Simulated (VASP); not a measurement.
Crystal: BiClO.

```xyz
6
Lattice="3.8855 0.0000 0.0000 0.0000 3.8855 0.0000 0.0000 0.0000 7.3489" Properties=species:S:1:pos:R:3 pbc="T T T"
Bi    0.0000    1.9428    4.9308
Bi    1.9428    0.0000    2.4181
Cl    1.9428    0.0000    6.2671
Cl    0.0000    1.9428    1.0818
O     1.9428    1.9428    3.6745
O     0.0000    0.0000    3.6745
```

- Program: VASP 6.6.1
- Task: relaxation of cell and atoms
- Functional: LDA
- Potentials or basis: VASP PAW LDA potentials, release 64 (Bi_d, Cl, O)
- Cutoff: 600 eV
- k mesh: 7 × 7 × 4
- Occupations: fermi-dirac, width 0.05 eV
- Spin: no spin polarisation

At the start: pressure -2.9 GPa; volume 18.49 Å³/atom.

Task: Where does the relaxation end?

Result: Over 12 steps the energy falls by 6.5 meV/atom and the volume is 17.71 Å³/atom (-4.2 %); space group P4/nmm (No. 129, to 0.05 Å).

The path:
| step | energy change (eV) | largest force (eV/Å) | pressure (GPa) | volume (Å³) |
| --- | --- | --- | --- | --- |
| 1 | 0.0000 | 0.1163 | -2.89 | 110.95 |
| 2 | -0.0100 | 0.6010 | 2.53 | 105.67 |
| 3 | -0.0282 | 0.3063 | -0.03 | 107.97 |
| 4 | -0.0338 | 0.0928 | -0.05 | 107.49 |
| 5 | -0.0344 | 0.0454 | -0.05 | 107.29 |
| 6 | -0.0357 | 0.0482 | -0.04 | 107.15 |
| 7 | -0.0377 | 0.0564 | -0.01 | 106.72 |
| 8 | -0.0378 | 0.0575 | 0.00 | 106.60 |
| 9 | -0.0384 | 0.0389 | -0.06 | 106.51 |
| 10 | -0.0386 | 0.0374 | -0.12 | 106.43 |
| 11 | -0.0384 | 0.0608 | 0.38 | 105.97 |
| 12 | -0.0388 | 0.0134 | 0.07 | 106.26 |

Final structure:
```yaml
crystal:
  lattice:
    - [3.85407, 0.00000, 0.00000]
    - [0.00000, 3.85407, 0.00000]
    - [0.00000, 0.00000, 7.15382]
  atoms:
    - { symbol: Bi, position: [0.00000, 0.50000, 0.67539] }
    - { symbol: Bi, position: [0.50000, 0.00000, 0.32461] }
    - { symbol: Cl, position: [0.50000, 0.00000, 0.85528] }
    - { symbol: Cl, position: [0.00000, 0.50000, 0.14472] }
    - { symbol: O, position: [0.50000, 0.50000, 0.50000] }
    - { symbol: O, position: [0.00000, 0.00000, 0.50000] }
```

The cell as given is a measured one (18.49 Å³/atom); LDA puts the equilibrium volume -4.2 % from it, thermal expansion not counted.

The LDA cell relaxation behind this (6 atoms in its input) took 21 min (wall time) on one MPI rank of AMD EPYC 7R43 (Zen 3). The command was `mpirun -np 1 vasp_std > vasp.out`. The host was shared with other jobs.
